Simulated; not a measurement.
**Ta2CS2: input, output and frames of a trajectory**

Computed with an electronic-structure code, DFT PBE+D3(BJ), scalar-relativistic, plane waves, PAW. Cutoff 420 eV, shifted (0.0, 0.0, 0.5 steps) 3×3×2 k-points, Fermi–Dirac smearing of 0.13 eV. The mesh is coarse. Spin–orbit coupling is left out, which can shift energies with elements as heavy as these. No spin polarisation.

20 atoms, starting at 1.04 times the perfect crystal's volume (space group P-3m1); Langevin thermostat at 1500 K (friction 0.02 fs⁻¹), fixed cell; 77 steps of 2 fs. The run is short and not equilibrated.

Self-consistency was reached.

It took 10 min on 4 threads of Arm Neoverse V1, on a shared host, peak memory 1.1 GiB.

Command:
```bash
dft run input.yaml --threads 4 --pin off --max-ram 9216MiB --backend cpu --events-out ev --progress --plain --runs-dir out
```

Input:
```yaml
crystal:
  lattice:
    - [3.2962866382, -5.7093359338, 0.0]
    - [3.2962866383, 5.7093359337, 0.0]
    - [0.0, 0.0, 8.5611164904]
  atoms:
    - { symbol: Ta, position: [0.6611115753, 0.3338587074, 0.8628731733] }
    - { symbol: Ta, position: [0.1639909136, 0.3439688655, 0.8617262782] }
    - { symbol: Ta, position: [0.6814615483, 0.8474545032, 0.8644866049] }
    - { symbol: Ta, position: [0.1737852483, 0.8508458833, 0.8569619581] }
    - { symbol: Ta, position: [0.3540087323, 0.1862839065, 0.1336619778] }
    - { symbol: Ta, position: [0.8251891155, 0.1518379303, 0.1419401277] }
    - { symbol: Ta, position: [0.3299662408, 0.669763736, 0.1391827919] }
    - { symbol: Ta, position: [0.8442974919, 0.6634781771, 0.1360851657] }
    - { symbol: C, position: [0.0170059966, 0.5103072, -0.0069302842] }
    - { symbol: C, position: [0.5040112422, 0.5246259317, 0.0037490393] }
    - { symbol: C, position: [0.0008755514, 0.0067768836, -0.0039814418] }
    - { symbol: C, position: [0.5053373261, 0.0006842301, -0.0024298005] }
    - { symbol: S, position: [0.3276797459, 0.1551760714, 0.6690692003] }
    - { symbol: S, position: [0.8506367228, 0.1466920721, 0.6614940589] }
    - { symbol: S, position: [0.3459632007, 0.6947620648, 0.6653272057] }
    - { symbol: S, position: [0.8345934797, 0.6478210687, 0.6623444905] }
    - { symbol: S, position: [0.6737319115, 0.3520227655, 0.310267288] }
    - { symbol: S, position: [0.1316897672, 0.3552670154, 0.3293573753] }
    - { symbol: S, position: [0.6413386569, 0.842378827, 0.3287889007] }
    - { symbol: S, position: [0.1727468425, 0.8836532943, 0.324902684] }
basis:
  ecutwfc: 420
kpoints:
  mp_grid: { grid: [3, 3, 2], shift: [0.0, 0.0, 0.5] }
hamiltonian:
  xc: pbe
  dispersion: d3bj
scf:
  occupations: { method: fermi_dirac, width: 0.1293 }
  lower_state_search: "off"
  convergence: { dr2_threshold: 1.0e-07 }
output:
  forces: true
  stress: true
md:
  timestep: 2.0
  n_steps: 77
  ensemble: nvt_langevin
  temperature: 1500.0
  initial_velocities: maxwell_boltzmann
  seed: 34074
  friction: 0.02
```

Output (its end):
```
...
Internal energy: -87700.487181 eV  (E = F + TS)
E sigma→0 (E₀):  -87700.637214 eV
Entropy (-TS):   -0.300065 eV (-15.003 meV/atom)
Fermi energy:    12.745056 eV
--- Per-component energies (eV) ---
  E_band       = -1225.829640
  E_kinetic    = 4140.356871
  E_local      = -11281.118661  (includes V_loc(G=0)·N_el)
  E_nonlocal   = 450.011358
  E_hartree    = 4506.810940
  E_xc         = -2722.888923
  E_vxc        = -2578.302194  (∫ρ·V_xc dr)
  E_paw        = -72371.674284  (= ΣΔE_a)
  E_vpaw       = -970.399636  (= ΣTr[D̂ρ^β])
  E_aug_tail   = 0.001267  (compensation charges beyond the density's cutoff)
  E_ewald      = -10413.698046
  E_disp       = -8.287704  (pairwise vdW)
  E_smearing   = -0.300065  (= −TS)
  E_closure    = -0.000000  (closes the sum)
  Σ components = -87700.787247   (vs F -87700.787247, Δ=0.00e0)
--- Forces (eV/Å), atoms counted from 1 ---
  atom   1  Ta    -0.04847271     1.44166841     0.40706811
  atom   2  Ta     0.08019178     0.15348169     3.23334291
  atom   3  Ta    -0.22814812    -0.27712948     4.28725151
  atom   4  Ta    -1.49232524     1.49490585     1.54243221
  atom   5  Ta    -2.37385335    -0.33951151    -1.55473534
  atom   6  Ta    -0.08232356    -0.58980676    -0.97939051
  atom   7  Ta    -2.05292612     1.94150905     0.61653627
  atom   8  Ta     0.46127682    -1.48046371    -1.61189427
  atom   9  C      0.03640413    -0.40124850    -1.16345616
  atom  10  C      0.74460481    -1.42509184    -1.61063179
  atom  11  C     -0.23524299    -0.51757290     0.06947685
  atom  12  C     -0.29655603     1.01894743     0.45174786
  atom  13  S      2.27322719     0.24928993    -2.45311699
  atom  14  S      0.33967501     1.39747579    -1.86774194
  atom  15  S      1.05013978     0.60895740     0.75280323
  atom  16  S     -0.67129819    -2.93353294    -0.23100495
  atom  17  S      1.30117706    -0.12422987     2.03035415
  atom  18  S     -0.54327950     1.67212949    -0.33773154
  atom  19  S      1.67067113    -1.70504211    -0.37573993
  atom  20  S      0.06705630    -0.18472879    -1.20553378
  max |Σ_I F_I| component: 3.59e-5 eV/Å
--- Stress (GPa, compression-positive) ---
       -2.120805      -0.512780      -1.886706
       -0.512780      -0.499308      -1.291026
       -1.886706      -1.291026      -3.491405
  P = ⅓ Tr σ = -2.0372 GPa (-20.372 kbar)
--- MD trajectory: 77 steps, t = 0.0 → 154.0 fs ---
  final state: T = 1303.2 K   F+E_penalty+E_count = -87700.78724673 eV   E_kin = 3.369059 eV
```

Frames along the run (Å, eV/Å; dE is the potential energy from the first frame):

```xyz
20
Lattice="3.296 -5.709 0.000 3.296 5.709 0.000 0.000 0.000 8.561" Properties=species:S:1:pos:R:3:forces:R:3 pbc="T T T" time_fs=0.00 dE_eV=0.0000 T_K=1425
Ta    3.280   -1.868    7.387    0.948   -0.628   -0.871
Ta    1.674    1.028    7.377    0.291   -0.764   -0.985
Ta    5.040    0.948    7.401   -1.132    0.021   -1.372
Ta    3.377    3.866    7.337   -0.638   -0.450    0.141
Ta    1.781   -0.958    1.144   -1.361    1.382   -0.790
Ta    3.221   -3.844    1.215    0.911    0.807   -1.229
Ta    3.295    1.940    1.192    0.385    0.891   -0.082
Ta    4.970   -1.032    1.165    1.260    1.475   -1.078
C     1.738    2.816   -0.059   -1.235    1.148    0.451
C     3.391    0.118    0.032   -0.601   -1.169   -0.656
C     0.025    0.034   -0.034    0.651   -0.464    0.511
C     1.668   -2.881   -0.021   -0.084    0.604    0.054
S     1.592   -0.985    5.728    1.164    0.572    0.066
S     3.287   -4.019    5.663    0.447    1.373    0.937
S     3.431    1.991    5.696   -0.727   -0.860    0.953
S     4.886   -1.066    5.670    0.253    0.551    1.175
S     3.381   -1.837    2.656   -0.453   -0.307    2.246
S     1.605    1.276    2.820    0.753   -1.792    0.130
S     4.891    1.148    2.815    0.293   -1.347    0.290
S     3.482    4.059    2.782   -1.125   -1.042    0.111
20
Lattice="3.296 -5.709 0.000 3.296 5.709 0.000 0.000 0.000 8.561" Properties=species:S:1:pos:R:3:forces:R:3 pbc="T T T" time_fs=16.00 dE_eV=0.5396 T_K=1602
Ta    3.233   -1.894    7.357    3.384   -0.758   -1.012
Ta    1.661    1.000    7.448    0.448    0.080   -1.522
Ta    4.977    0.935    7.361    0.156    0.179   -0.213
Ta    3.377    3.858    7.339   -1.078   -1.415    0.250
Ta    1.856   -0.981    1.094   -2.361    1.030    2.131
Ta    3.267   -3.765    1.287   -0.146   -0.642   -1.836
Ta    3.212    1.967    1.137    3.213   -0.064    1.099
Ta    4.995   -0.961    1.133    0.928    0.962    0.851
C     1.719    2.900    0.084   -1.553    0.170   -1.842
C     3.344   -0.029   -0.047    0.630    1.190    0.060
C     0.191   -0.064   -0.036   -1.996    1.040    0.858
C     1.772   -2.755   -0.069   -2.105   -2.300    0.989
S     1.636   -1.067    5.811    0.559    1.601   -1.524
S     3.328   -3.855    5.719    0.014   -0.143    0.788
S     3.377    1.828    5.720   -0.295   -0.011    0.733
S     4.963   -1.193    5.680    0.084    1.444    0.812
S     3.394   -1.861    2.738   -0.139    0.577    1.130
S     1.668    1.266    2.773    0.195   -2.137    0.981
S     4.865    1.106    2.871    0.553   -0.728   -1.075
S     3.439    3.932    2.872   -0.489   -0.074   -1.659
20
Lattice="3.296 -5.709 0.000 3.296 5.709 0.000 0.000 0.000 8.561" Properties=species:S:1:pos:R:3:forces:R:3 pbc="T T T" time_fs=30.00 dE_eV=0.5007 T_K=1095
Ta    3.230   -1.928    7.318    1.692   -0.324    1.412
Ta    1.669    0.965    7.474   -0.968   -0.248   -1.289
Ta    4.900    0.933    7.328    0.224    0.265   -0.281
Ta    3.350    3.818    7.346   -1.518   -0.614    0.166
Ta    1.891   -0.988    1.072   -3.262    0.212    2.449
Ta    3.323   -3.730    1.321   -1.130   -0.833   -0.621
Ta    3.173    1.996    1.108    1.722   -0.030    1.311
Ta    5.019   -0.890    1.122   -0.477   -0.775    1.359
C     1.445    2.853    0.011    2.605    0.687   -0.102
C     3.333   -0.001   -0.042    0.919    0.577   -0.059
C     0.015   -0.018    0.015    0.549    0.632   -0.168
C     1.550   -2.916   -0.056    1.529    0.210    0.418
S     1.689   -1.069    5.830   -0.882    1.546   -1.761
S     3.397   -3.722    5.787   -0.914   -1.810   -0.404
S     3.192    1.782    5.724    1.008    0.367    0.456
S     4.998   -1.194    5.675   -0.238    1.644    0.654
S     3.387   -1.775    2.841    0.012   -0.249   -0.401
S     1.773    1.126    2.829   -0.970   -1.200   -0.217
S     4.877    1.093    2.870    0.561   -0.642   -1.285
S     3.428    3.829    2.849   -0.461    0.584   -1.636
20
Lattice="3.296 -5.709 0.000 3.296 5.709 0.000 0.000 0.000 8.561" Properties=species:S:1:pos:R:3:forces:R:3 pbc="T T T" time_fs=46.00 dE_eV=0.6321 T_K=1046
Ta    3.241   -1.927    7.342    1.069    0.172    0.750
Ta    1.648    0.898    7.471   -0.841    0.339   -0.522
Ta    4.851    0.943    7.270    0.725    0.673    0.120
Ta    3.321    3.780    7.401   -0.139    0.046   -0.089
Ta    1.907   -0.946    1.094   -3.068    0.138    0.975
Ta    3.380   -3.716    1.344   -0.799   -0.758   -0.857
Ta    3.157    2.019    1.134    2.067   -1.440    0.575
Ta    5.055   -0.867    1.121   -1.283   -1.011    1.373
C     1.514    2.839   -0.010    1.474    0.913    0.036
C     3.435    0.028   -0.072   -0.898   -0.033    0.518
C    -0.063    0.085    0.096    1.887   -0.204   -1.434
C     1.643   -2.964    0.052    0.369    0.915   -0.874
S     1.677   -0.904    5.779   -0.619   -0.571   -0.058
S     3.364   -3.696    5.792   -0.868   -1.629   -0.458
S     3.065    1.751    5.724    2.051    0.929    0.255
S     5.075   -1.174    5.741   -0.890    1.584   -0.025
S     3.319   -1.678    2.824    1.111   -1.259    0.290
S     1.807    0.891    2.873   -1.007    0.603   -0.917
S     4.949    1.099    2.796    0.076   -0.824   -0.218
S     3.422    3.752    2.698   -0.415    1.415    0.561
20
Lattice="3.296 -5.709 0.000 3.296 5.709 0.000 0.000 0.000 8.561" Properties=species:S:1:pos:R:3:forces:R:3 pbc="T T T" time_fs=62.00 dE_eV=1.6182 T_K=1044
Ta    3.282   -1.898    7.360    1.290   -0.488    0.538
Ta    1.604    0.810    7.462    0.748    3.099   -0.588
Ta    4.806    0.938    7.224    0.563    0.263    0.122
Ta    3.309    3.747    7.440    1.775    0.782   -1.328
Ta    1.914   -0.901    1.131   -1.574   -1.660    0.932
Ta    3.429   -3.729    1.365    0.231    0.117   -1.785
Ta    3.179    2.006    1.165    2.774   -2.808    0.157
Ta    5.074   -0.811    1.162   -1.203    0.207    0.847
C     1.817    3.076    0.065   -3.525   -2.415   -0.287
C     3.398    0.007   -0.117   -0.131    0.350    1.324
C     0.144   -0.028    0.111   -1.544    0.297   -0.412
C     1.726   -2.977   -0.117   -0.516    0.970    1.418
S     1.649   -0.857    5.858   -0.302   -1.741   -1.379
S     3.223   -3.749    5.788    0.459   -0.774   -0.195
S     3.036    1.714    5.650    1.792    0.981    1.047
S     5.096   -1.154    5.781   -1.026    1.242   -0.604
S     3.343   -1.744    2.937    0.865   -1.030   -1.022
S     1.807    0.772    2.900   -0.764    1.742   -0.820
S     5.004    1.089    2.759   -0.140   -0.554    0.459
S     3.387    3.756    2.650    0.228    1.419    1.576
20
Lattice="3.296 -5.709 0.000 3.296 5.709 0.000 0.000 0.000 8.561" Properties=species:S:1:pos:R:3:forces:R:3 pbc="T T T" time_fs=76.00 dE_eV=1.3442 T_K=1342
Ta    3.309   -1.852    7.366   -0.053   -1.986    1.382
Ta    1.591    0.742    7.456    0.223    3.268   -1.072
Ta    4.755    0.908    7.184    0.089    0.146    1.603
Ta    3.284    3.699    7.446    0.640    0.723   -0.841
Ta    1.916   -0.889    1.175   -2.247   -2.651    1.502
Ta    3.475   -3.780    1.380   -0.640    0.524   -2.303
Ta    3.200    1.990    1.155    1.543   -2.128   -0.227
Ta    5.087   -0.744    1.223   -1.914   -1.972   -0.497
C     1.682    3.007    0.052   -1.191   -1.754    0.032
C     3.297   -0.004   -0.052    1.671    0.786    0.448
C     0.121   -0.148    0.109   -0.654    1.468   -0.648
C     1.666   -2.970   -0.089    0.250    0.756    0.954
S     1.676   -0.918    5.845   -0.897   -1.246   -1.361
S     3.077   -3.831    5.795    1.826    0.003   -0.343
S     3.115    1.763    5.638    0.429    0.512    1.119
S     4.952   -1.182    5.803    0.389    1.193   -1.129
S     3.406   -1.850    2.968    0.066   -0.350   -1.264
S     1.718    0.815    2.866    0.183    1.049    0.189
S     5.005    0.996    2.759   -0.370    0.719    1.115
S     3.336    3.757    2.677    0.655    0.942    1.342
20
Lattice="3.296 -5.709 0.000 3.296 5.709 0.000 0.000 0.000 8.561" Properties=species:S:1:pos:R:3:forces:R:3 pbc="T T T" time_fs=92.00 dE_eV=1.8266 T_K=1017
Ta    3.312   -1.834    7.365   -1.088   -1.619    1.871
Ta    1.600    0.727    7.479    0.182    0.707   -1.597
Ta    4.703    0.888    7.153    1.370    0.000    2.587
Ta    3.271    3.649    7.441   -0.429    1.059   -0.375
Ta    1.880   -0.891    1.236   -1.892   -1.314    0.430
Ta    3.496   -3.788    1.347   -2.346   -0.967   -1.031
Ta    3.235    1.958    1.140    1.188   -0.990    1.003
Ta    5.057   -0.693    1.317   -1.316   -3.559   -2.013
C     1.514    2.599   -0.015    1.753    3.150   -0.975
C     3.399    0.069    0.059   -0.727   -1.008   -0.233
C    -0.082   -0.049    0.013    1.469    0.231   -0.171
C     1.674   -2.844    0.070    0.106   -0.427   -0.159
S     1.722   -0.995    5.778   -1.451   -0.337   -0.075
S     2.976   -3.874    5.760    2.717    0.514   -0.196
S     3.190    1.850    5.666   -0.886    0.290    0.464
S     4.850   -1.151    5.742    1.185    0.736   -0.477
S     3.484   -1.998    2.891   -0.632    0.990   -0.101
S     1.730    0.838    2.966    0.153    0.688   -0.837
S     4.946    0.935    2.798   -0.047    2.284    1.770
S     3.316    3.866    2.770    0.692   -0.428    0.117
20
Lattice="3.296 -5.709 0.000 3.296 5.709 0.000 0.000 0.000 8.561" Properties=species:S:1:pos:R:3:forces:R:3 pbc="T T T" time_fs=108.00 dE_eV=2.0297 T_K=1603
Ta    3.288   -1.863    7.409   -0.665   -1.073    0.336
Ta    1.589    0.749    7.474    0.757   -0.167   -2.266
Ta    4.654    0.874    7.120    2.568    0.245    1.352
Ta    3.246    3.601    7.442    0.065    2.953   -0.721
Ta    1.850   -0.904    1.289   -0.984   -0.494    0.242
Ta    3.485   -3.819    1.305   -1.395   -0.152   -0.494
Ta    3.259    1.906    1.119    0.148   -1.120    2.699
Ta    4.990   -0.690    1.400    0.247   -1.052   -1.672
C     1.664    2.631   -0.118   -1.349    2.407    1.348
C     3.430    0.042    0.044   -1.706   -1.030   -0.080
C     0.043   -0.005    0.036   -1.367   -0.746    1.007
C     1.517   -2.817    0.182    2.336   -0.315   -1.385
S     1.640   -1.080    5.733   -0.548    0.218    1.075
S     3.091   -3.865    5.697    0.859   -0.043    1.349
S     3.051    1.944    5.725    0.317   -0.817   -0.363
S     4.813   -1.097    5.681    0.449    0.585    0.732
S     3.522   -2.032    2.950   -0.943    0.820   -0.821
S     1.812    0.824    3.026   -0.588    0.833   -1.564
S     4.887    1.075    2.965    0.553    0.205   -1.006
S     3.245    3.977    2.807    1.247   -1.258    0.231
20
Lattice="3.296 -5.709 0.000 3.296 5.709 0.000 0.000 0.000 8.561" Properties=species:S:1:pos:R:3:forces:R:3 pbc="T T T" time_fs=124.00 dE_eV=2.1720 T_K=1298
Ta    3.262   -1.902    7.475   -0.249   -1.266   -1.412
Ta    1.586    0.792    7.422   -1.158    0.276    0.363
Ta    4.618    0.890    7.043    1.940    0.580    2.336
Ta    3.215    3.605    7.438    0.688    3.035    0.382
Ta    1.832   -0.911    1.313   -1.677   -0.831    0.474
Ta    3.421   -3.857    1.286   -0.624    1.211    0.026
Ta    3.279    1.847    1.116    0.155    0.060    1.706
Ta    4.952   -0.692    1.422    0.180   -0.812   -0.773
C     1.628    2.911   -0.017   -0.711   -1.374    1.683
C     3.291   -0.096   -0.058    0.494    1.673    1.009
C     0.013    0.030    0.240   -0.167   -1.298   -1.293
C     1.649   -2.884    0.048   -0.072   -0.181    0.033
S     1.515   -1.134    5.838    0.194    0.802    0.045
S     3.238   -3.774    5.652   -0.591   -0.770    1.841
S     2.879    1.952    5.768    1.457   -0.586   -1.315
S     4.791   -0.978    5.636    0.139   -0.239    0.788
S     3.441   -2.037    2.977   -0.601    1.064   -1.015
S     1.804    0.833    2.993   -0.438    0.799   -1.360
S     4.930    1.273    3.080   -0.024   -1.541   -2.457
S     3.176    3.933    2.933    1.066   -0.601   -1.060
20
Lattice="3.296 -5.709 0.000 3.296 5.709 0.000 0.000 0.000 8.561" Properties=species:S:1:pos:R:3:forces:R:3 pbc="T T T" time_fs=138.00 dE_eV=3.1422 T_K=1135
Ta    3.256   -1.952    7.491   -0.087    0.668   -0.329
Ta    1.577    0.798    7.369   -2.217    0.088    1.685
Ta    4.613    0.930    6.996    1.025    0.816    3.997
Ta    3.233    3.638    7.445   -2.271    1.348    2.731
Ta    1.808   -0.936    1.333   -2.387   -0.834    0.314
Ta    3.355   -3.859    1.279   -1.899   -1.146    0.205
Ta    3.336    1.798    1.124   -0.769    1.689    1.984
Ta    4.943   -0.694    1.412   -0.027   -1.184   -0.906
C     1.456    2.854    0.271    3.060    0.694   -2.358
C     3.132    0.002    0.005    2.727   -0.843   -0.445
C    -0.086   -0.014    0.155    0.757   -0.791   -0.756
C     1.670   -2.968   -0.071   -0.607    0.242    1.296
S     1.375   -1.209    5.938    2.304    1.584   -2.140
S     3.266   -3.813    5.795   -0.680   -0.078    0.066
S     2.862    1.917    5.691    1.468    0.179   -0.424
S     4.832   -0.840    5.662   -0.155   -2.443   -0.432
S     3.358   -2.064    2.882   -0.177    1.515    0.433
S     1.774    0.839    2.962   -0.382    0.601   -1.111
S     4.894    1.355    3.094    0.045   -2.066   -2.072
S     3.209    3.900    2.998    0.272   -0.041   -1.738
20
Lattice="3.296 -5.709 0.000 3.296 5.709 0.000 0.000 0.000 8.561" Properties=species:S:1:pos:R:3:forces:R:3 pbc="T T T" time_fs=154.00 dE_eV=2.7885 T_K=1303
Ta    3.264   -1.997    7.476   -0.048    1.442    0.407
Ta    1.540    0.771    7.313    0.080    0.153    3.233
Ta    4.616    0.990    6.984   -0.228   -0.277    4.287
Ta    3.240    3.639    7.493   -1.492    1.495    1.542
Ta    1.775   -0.972    1.316   -2.374   -0.340   -1.555
Ta    3.293   -3.860    1.267   -0.082   -0.590   -0.979
Ta    3.383    1.792    1.168   -2.053    1.942    0.617
Ta    4.963   -0.707    1.393    0.461   -1.480   -1.612
C     1.616    2.884    0.243    0.036   -0.401   -1.163
C     3.249    0.029    0.084    0.745   -1.425   -1.611
C    -0.022   -0.035    0.080   -0.235   -0.518    0.069
C     1.675   -3.018   -0.016   -0.297    1.019    0.452
S     1.371   -1.143    5.952    2.273    0.249   -2.453
S     3.215   -3.914    5.904    0.340    1.397   -1.868
S     2.903    1.839    5.566    1.050    0.609    0.753
S     4.944   -0.800    5.678   -0.671   -2.934   -0.231
S     3.228   -1.965    2.776    1.301   -0.124    2.030
S     1.707    0.754    2.906   -0.543    1.672   -0.338
S     4.747    1.262    3.010    1.671   -1.705   -0.376
S     3.209    3.895    2.962    0.067   -0.185   -1.206
```